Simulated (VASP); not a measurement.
Crystal: KFeF3.

```
Fe K F
1.0
     4.11980    0.00000    0.00000
     0.00000    4.11980    0.00000
     0.00000    0.00000    4.11980
Fe K F
1 1 3
Direct
  0.00000 0.00000 0.00000
  0.50000 0.50000 0.50000
  0.00000 0.00000 0.50000
  0.00000 0.50000 0.00000
  0.50000 0.00000 0.00000
```

```yaml
Program: VASP 6.6.1
Task: relaxation of cell and atoms
Functional: PBE
Potentials_or_basis: VASP PAW PBE potentials, release 64 (Fe, K_sv, F)
Cutoff: 600 eV
k_mesh: 7 × 7 × 7
Occupations: fermi-dirac, width 0.05 eV
Spin: collinear spin, ferromagnetic start
Starting_moments: "[3.0, 0.0, 0.0, 0.0, 0.0] μB"
```

At the start: pressure 2.0 GPa; volume 13.98 Å³/atom.

**Question.** How do energy, volume and symmetry change on relaxing?

**Answer.** Over 3 steps the energy falls by 2.5 meV/atom and the volume is 14.38 Å³/atom (+2.8 %); space group Pm-3m (No. 221, to 0.05 Å); moment 4.00 μB per cell.

Step by step:
| step | energy change (eV) | largest force (eV/Å) | pressure (GPa) | volume (Å³) |
| --- | --- | --- | --- | --- |
| 1 | 0.0000 | 0.0000 | 2.03 | 69.92 |
| 2 | -0.0123 | 0.0000 | 0.17 | 71.73 |
| 3 | -0.0124 | 0.0000 | 0.02 | 71.90 |

Final structure:
```cif
data_structure
_symmetry_space_group_name_H-M 'P 1'
_symmetry_Int_Tables_number 1
_cell_length_a 4.1583
_cell_length_b 4.1583
_cell_length_c 4.1583
_cell_angle_alpha 90.000
_cell_angle_beta 90.000
_cell_angle_gamma 90.000
_cell_volume 71.90
loop_
_atom_site_label
_atom_site_type_symbol
_atom_site_fract_x
_atom_site_fract_y
_atom_site_fract_z
_atom_site_occupancy
Fe1 Fe 0.00000 0.00000 0.00000 1
K1 K 0.50000 0.50000 0.50000 1
F1 F 0.00000 0.00000 0.50000 1
F2 F 0.00000 0.50000 0.00000 1
F3 F 0.50000 0.00000 0.00000 1
```

Caveat: a cell with one magnetic atom can't hold antiferromagnetic order, which such compounds often take.

Run time: the PBE cell relaxation behind this (5 atoms in its input) needed 2 min of wall time on one MPI rank of Intel Xeon 6975P-C (Granite Rapids). Launch command: `mpirun -np 1 vasp_std > vasp.out`. The host was shared, so the time is rough.
